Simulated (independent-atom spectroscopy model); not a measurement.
# MnB₂: X-ray fluorescence

Material: MnB₂, density 5.351 g/cm³ (from a cell in the Crystallography Open Database). Calculated with the Sherman equation for a thick sample under monochromatic light: primary fluorescence only, ideal detector. Only a fixed set of main lines is modelled (Kα, Kβ; from Sc Lℓ, Lη, Lα, Lβ1-4,6,15, Lγ1-3; from Gd Mα and Mβ, which are rough), and Siegbahn partners within 80 eV are merged at their weighted mean. Lines under 1 keV or 0.3 % are left out.

Conditions: 59.54 keV photons, incidence 45°, take-off 45° from the surface.

| energy (keV) | assignment | relative intensity | depth (μm) |
| --- | --- | --- | --- |
| 5.895 | Mn Kα1,2 | 100.0 | 23 |
| 6.490 | Mn Kβ1,3 | 17.4 | 30 |

The depth is the 1/e sampling depth of each line in this geometry.

No peak is listed for B: its lines are not excited, lie outside the range or fall under the cut.
